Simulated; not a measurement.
Input and command of a plane-wave DFT calculation:

```yaml
crystal:
  lattice:
    - [-2.3766162559, 2.3766162559, 8.2689634701]
    - [2.3766162559, -2.3766162559, 8.2689634701]
    - [2.3766162559, 2.3766162559, -8.2689634701]
  atoms:
    - { symbol: Ca, position: [0.33727865, 0.33727865, 0.0] }
    - { symbol: Ca, position: [0.5, 0.0, 0.5] }
    - { symbol: Ca, position: [0.66272135, 0.66272135, 0.0] }
    - { symbol: Ca, position: [0.0, 0.5, 0.5] }
    - { symbol: Bi, position: [0.14075792, 0.14075792, 0.0] }
    - { symbol: Bi, position: [0.85924208, 0.85924208, 0.0] }
    - { symbol: O, position: [0.5, 0.5, 0.0] }
basis:
  ecutwfc: 420
kpoints:
  mp_grid: { grid: [6, 6, 6] }
hamiltonian:
  xc: pbe
scf:
  occupations: { method: gaussian, width: 0.1 }
  lower_state_search: "off"
output:
  forces: true
  stress: true
  eigenvalues: true
```

```bash
dft run input.yaml --threads 1 --pin off --max-ram 2560MiB --backend cpu --events-out ev --progress --plain --runs-dir out
```

Processor: Arm Neoverse V1, 1 thread, on a host shared with other jobs.

Estimate time, memory and problem size.

About 18 s on 1 thread of Arm Neoverse V1, on a shared host, peak memory 0.48 GiB. It solves 46 bands at 30 k points (the mesh reduced by symmetry) with about 3635 plane waves, in 7 SCF iterations.
